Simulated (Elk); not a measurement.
ZnS (Wurtzite-2H):

```
CELL_PARAMETERS angstrom
3.81100 0.00000 0.00000
-1.90550 3.30042 0.00000
0.00000 0.00000 6.23400
ATOMIC_POSITIONS crystal
Zn 0.66667 0.33333 0.50000
Zn 0.33333 0.66667 0.00000
S 0.66667 0.33333 0.88500
S 0.33333 0.66667 0.38500
```

Base run:

| Quantity | Value |
| --- | --- |
| Program | Elk 11.2.3 (patched build) |
| Functional | TB-mBJ |
| Potentials or basis | APW+lo |
| rgkmax | 8 |
| k mesh | 8 × 8 × 5 |
| Occupations | fermi-dirac, width 0.05 eV |
| Spin | no spin polarisation |

Its results: band gap on the k mesh 3.90 eV, direct.

Task: The run is repeated on the same cell with these changes: functional from TB-mBJ to LDA. What comes out?

Result: Band gap on the k mesh 1.99 eV, direct.

Caveats: this is a model potential without an energy functional, so only levels have meaning (some runs).

Not every run made on this cell is shown here.

Wall time of the runs with 4 atoms in the input: LDA band structure, 57 s; TB-mBJ band structure, 5.4 min. They ran on 8 threads of Arm Neoverse V2. Launch command: `OMP_NUM_THREADS=8 elk`. Each time covers all that its run computed. The hosts were shared, so the times are rough.
